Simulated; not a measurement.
## Charge transition levels of the Te on the O site in CO2, term by term

The calculation used DFT PBE+D3(BJ), scalar-relativistic, plane waves, PAW. (420 eV cutoff, 2×2×2 k-mesh, Gaussian smearing of 0.01 eV, collinear spin in charge +1 alone)

Host crystal, relaxed:

```
C O
1.0
     4.42669    0.00000    0.00000
     0.00000    4.42669    0.00000
     0.00000    0.00000    4.80898
C O
2 4
Direct
  0.50000 0.50000 0.50000
  0.00000 0.00000 0.00000
  0.31325 0.68675 0.50000
  0.68675 0.31325 0.50000
  0.18675 0.18675 0.00000
  0.81325 0.81325 0.00000
```

The Te on the O site was set at (0.313, 0.687, 0.500) of the host cell, in a supercell of 48 sites (754 Å³), relaxed at fixed cell in each charge q. In charges +1, 0 some atom moved by up to 0.7 Å, so the relaxed defect can differ in kind from the start: near the site, 1 C at 1.17 Å became 1 C at 1.98 Å (charge +1); 1 C at 1.91 Å (charge 0). The host's Kohn–Sham gap is 6.55 eV and its static dielectric constant 2.1 (mean). For each charge: the supercell's free energy over the neutral one with q electrons exchanged at the valence band top, F(q) − F(0) + qE_v; the image-charge term; and the term that aligns the potential far from the defect with the host's.

Spin-orbit coupling is left out, which matters for the bands and energies of heavy elements.

```json
{"q": "+1", "F(q) − F(0) + qE_v (eV)": "-2.544", "image charge (eV)": "1.096", "alignment (eV)": "0.308"}
{"q": "0", "F(q) − F(0) + qE_v (eV)": "0.000", "image charge (eV)": "0.000", "alignment (eV)": "0.000"}
```

Add the terms and find the levels between neighbouring charges, ε(q/q′) = [A(q′) − A(q)]/(q − q′), with and without the two corrections.

A(q): -1.140 eV for +1, 0.000 eV for 0.
```json
{"level": "(+1/0)", "corrected (eV over E_v)": "1.14", "uncorrected (eV)": "2.54"}
```

As a check, a point charge in a simple cubic cell of this volume has q²αe²/(2εL) = 1.071 q² eV (e² = 14.40 eV Å, α = 2.837, L = 9.10 Å); the shape of the real cell and the anisotropy of ε can change it somewhat. The term grows as q², so it pushes donor levels down and acceptor levels up.

Which of these charges is lowest with the Fermi level at the valence band top, at mid-gap and at the conduction band bottom?

The line A(q) + qE_F that lies lowest gives the charge: +1 at E_F = 0.00 eV, 0 at E_F = 3.27 eV, 0 at E_F = 6.55 eV. Charges beyond those computed could lie lower near the band edges.

The neutral defect forms at 4.38 eV with atoms taken from and returned to the elements. What are the formation energies at those three Fermi levels, and what share of sites would hold the defect at 1200 K with E_F at mid-gap, if the host still stood at that temperature?

E_f = E_f(0) + A(q) + qE_F = 3.24, 4.38, 4.38 eV. In the dilute limit the share is exp(−E_f/k_BT) = exp(−4.380/0.1034) = 4.0×10⁻¹⁹, leaving out degeneracy and vibrational entropy. Both elements stand at their elemental potentials, a limit that the host or competing compounds often put out of reach. The small cell and the narrow Kohn–Sham gap leave errors of tenths of an eV or more, which change the share by orders of magnitude.

Wall times with 48 atoms in the input, where recorded: PBE+D3(BJ) single point, 13 s on 4 threads of Arm Neoverse V1; PBE+D3(BJ) relaxation (2 runs), 2.5 to 7.1 min each on 4 threads of Intel Xeon Platinum 8488C (Sapphire Rapids). Launch command: `dft run input.yaml --threads 4 --pin off --max-ram 6144MiB --backend cpu --events-out ev --progress --plain --runs-dir out`. This isn't a like-for-like benchmark. The machines were shared, and the program was a development build.
